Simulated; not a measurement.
Runs of the program on RbFe2As2. Symmetry: I4/mmm, No. 139, tetragonal system. Conventional cell: a = 3.638 Å, b = 3.638 Å, c = 15.423 Å, α = 90.00°, β = 90.00°, γ = 90.00°. Rb (site symmetry 4/mmm) has 8 As at 3.46 Å and 4 Rb at 3.64 Å as nearest neighbours. As (site symmetry 4mm) is surrounded by 4 Fe at 2.38 Å. Around Fe (site symmetry -4m2) lie 4 As at 2.38 Å and 4 Fe at 2.57 Å. The cell is a database's computed one.

```tsv
spin	k mesh	gap on the mesh (eV)	pressure (GPa)	moment (μB)	largest force (eV/Å)
collinear, ferromagnetic start	10 × 10 × 10	none	-4.1	2.18	0.93
non-collinear, random start	7 × 7 × 7	none	(a)	2.14	0.96
collinear, antiferromagnetic start	10 × 10 × 10	none	-4.1	2.18	0.93
collinear, ferrimagnetic start	10 × 10 × 10	none	-4.1	2.18	0.93
collinear, random start	10 × 10 × 10	none	-4.1	2.18	0.93
off	10 × 10 × 10	none	-5.5	-	1.54
```

Alike in all rows: task single point; level PBEsol; potentials or basis built-in PAW; cell as given; cutoff (eV) 420; smearing fermi-dirac 0.05 eV.

Task: Estimate the missing entries.

Result: (a) -4.2.

Caveats: the PAW data sets come from PBE, with cores solved anew for the run's functional, which leaves a small shift of forces and pressure; the starting moments weren't kept (some runs); forces of over 1 eV/Å show positions far from the minimum, so gaps and moduli don't describe the material at rest (some runs).

A k mesh can miss the band edges, and the runs leave out spin-orbit coupling on As, Rb.

A gap of «none» marks a metal or a gap under the smearing width.

Run times: 6 timed runs behind this (PBEsol single point; inputs of 5 atoms) took 22 s to 4.4 min of wall time each (median 3 min), on one thread of Intel Xeon at 2.3 GHz. Launch command: `dft run input.yaml --threads 1 --pin off --max-ram 3584MiB --backend cpu --events-out ev --progress --plain --runs-dir out`. The hosts were shared, and the program was a development build.
